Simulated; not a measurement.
**A point defect in SiC**

All numbers below come from DFT PBE, scalar-relativistic, plane waves, PAW. Run with 420 eV cutoff, 4×4×4 k-mesh, shifted by half a step, Gaussian smearing of 0.01 eV, collinear spin.

Host crystal, relaxed:

```
CELL_PARAMETERS angstrom
0.00000 2.18986 2.18986
2.18986 0.00000 2.18986
2.18986 2.18986 0.00000
ATOMIC_POSITIONS crystal
Si 0.25000 0.25000 0.25000
C 0.00000 0.00000 0.00000
```

Supercell of 32 atoms, rows in host cell vectors: 1 1 -3; -3 1 1; 1 1 1. Atoms relax at the host's cell, keeping the symmetry that the supercell leaves at the site. The cell is small, so energies carry finite-size errors of tenths of an eV. The host's Kohn–Sham gap is 1.37 eV. Atoms are taken from and returned to the elements' standard states. Charged cells are corrected for image charges with the computed static dielectric tensor (mean 10.4) and aligned with the host's potential at far atoms (alignment terms reach 0.27 eV; the program doubts the alignment in some charges, where it is up to 0.27 eV). No band-filling term is added, and the Fermi level counts from the host's valence band top.

The defect is a foreign atom on a Si site at (0.250, 0.250, 0.250) of the host cell.

```json
{"charge": "+1", "E_f at the valence band top (eV)": "1.99", "over the neutral state (eV)": "-1.02", "moment (μB)": "2.00", "largest move (Å)": "0.03", "atoms near the site": "4 C at 1.91 Å"}
{"charge": "0", "E_f at the valence band top (eV)": "3.01", "over the neutral state (eV)": "0.00", "moment (μB)": "3.00", "largest move (Å)": "0.06", "atoms near the site": "4 C at 1.96 Å"}
{"charge": "-1", "E_f at the valence band top (eV)": "4.49", "over the neutral state (eV)": "1.49", "moment (μB)": "4.00", "largest move (Å)": "0.10", "atoms near the site": "4 C at 2.00 Å"}
```

Among the charges computed the stable one is +1 at the valence band top, changing to 0 at 1.02 eV. In charge -1 the extra carrier would gain by moving to a band edge of the host, so it isn't bound in the gap. In charge 0, -1 the cell has partly filled bands: a level of the defect may be part filled, the carrier may sit in the host's bands, or levels may cross between the k points, so transitions that involve it are doubtful.

Task: Which element is it? Judge by the nearest distance in charge 0 and covalent radii.
A. Ti
B. Ba
C. Mn
D. Hf
E. Re

Result: C. The nearest neighbour is C at 1.96 Å, and the summed covalent radii with C are 2.91 Å for Ba, 2.51 Å for Hf, 2.15 Å for Mn, 2.27 Å for Re, 2.36 Å for Ti, so Mn fits best. Bonds can miss such sums by a tenth of an ångström or more.

Time and hardware: 7 of the runs behind this (inputs of 2 to 32 atoms) needed 1.4 s to 1.7 min of wall time each (median 86 s), on 1 to 10 threads of Arm Neoverse V1 or Intel Xeon Platinum 8259CL (Skylake/Cascade Lake), where recorded. Among them: PBE single point, 7.3 s on 4 threads; PBE relaxation (3 runs), 86 s to 1.7 min each on 4 threads. Launch command of the longest: `dft run input.yaml --threads 4 --pin off --max-ram 8192MiB --backend cpu --events-out ev --progress --plain --runs-dir out`. The times give a sense of scale, and aren't a controlled comparison. Some machines were shared, so the times are rough. The program was a development build.
